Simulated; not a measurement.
**Ionic part of the dielectric constant of RbCl at 3 GPa, mode by mode**

Method: DFT PBEsol, scalar-relativistic, plane waves, PAW. Settings: 420 eV plane-wave cutoff, Γ-centred 6×6×6 mesh, fixed occupations. No spin polarisation. Phonons by linear response, acoustic sum rule imposed.

It takes space group Pm-3m (No. 221, cubic). Conventional cell: a = 3.745 Å, b = 3.745 Å, c = 3.745 Å, α = 90.00°, β = 90.00°, γ = 90.00°. Around Rb (site symmetry m-3m) lie 8 Cl at 3.24 Å. Cl (site symmetry m-3m) has 8 Rb at 3.24 Å as nearest neighbours.

The primitive cell has V = 52.50 Å³ and ε∞,yy = 2.925. Each polar mode adds Δε = (4.92064×10⁷/V)·S/ν² along y, with S its oscillator strength in e²/amu, ν in cm⁻¹ and V in Å³.

Q: From these modes, find each Δε and ε0,yy.
| ν (cm⁻¹) | S_yy (e²/amu) |
| --- | --- |
| 136.7 | 0.06106 |

A:
| ν (cm⁻¹) | Δε |
| --- | --- |
| 136.7 | 3.06 |

The sum is 3.062, so ε0,yy = 5.99; the run's tensor has 5.99.

Q: Where do the longitudinal modes lie for a wave vector along y?

A: At 196 cm⁻¹. The Lyddane–Sachs–Teller product Π(ν_LO/ν_TO)² = 2.05 matches ε0/ε∞ = 2.05.

This CsCl-type form isn't the usual stable structure of the compound at low pressure.

Timing: the PBEsol phonon run behind this needed 7.9 s (wall time) on one thread (processor not recorded). The program was a development build.
